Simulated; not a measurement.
## ZrPbO₃: the gap under pressure

ZrPbO₃, Amm2, a = 4.115 Å, b = 5.862 Å, c = 5.996 Å. The structure is a Materials Project entry; whether it is the stable form wasn't checked. The program: PBEsol, PAW, 420 eV, Γ-centred 6×6×6 mesh on 5 atoms, Gaussian smearing 0.02 eV; no spin polarisation. Cell and atoms are relaxed at each pressure, and no other structure is tried, so the rows at high pressure may lie past a change of phase. The gap is sought over the whole zone. The pressures are the targets, met within 0.04 GPa.

| P (GPa) | gap y (eV) |
| --- | --- |
| -3.0 | 2.608 |
| 0.0 | ? |
| 3.0 | 2.574 |
| 8.0 | 2.547 |
| 15.0 | 2.506 |
| 30.0 | 2.398 |
| 60.0 | 2.104 |

Question: Fit y = E0 + αP + βP² to the other rows and predict the missing gap.

Answer: Least squares on the rows shown. y = 2.5913 − 0.0048843 P − 5.3844×10⁻⁵ P². So α = -4.9 meV/GPa at zero pressure. With a term in P³ added, the coefficient of P becomes -0.005293, 8 % more, which shows how far this figure hangs on the form. At P = 0.0 the fit asked for gives 2.591 eV. The run gave 2.590 eV, so the fit is 0.001 eV too high, within the rms miss on the fitted rows (0.002 eV). Note that among the fitted rows a band edge sits at another point of the zone at 60 GPa than at zero pressure, so one curve spans more than one gap.

Spin-orbit coupling is left out, which matters for the bands of heavy elements. The mesh isn't the same in all rows (6×6×6, 8×8×8).

Cost: 7 runs of about 16 core-minutes in all, on Arm Neoverse V1 (shared hosts).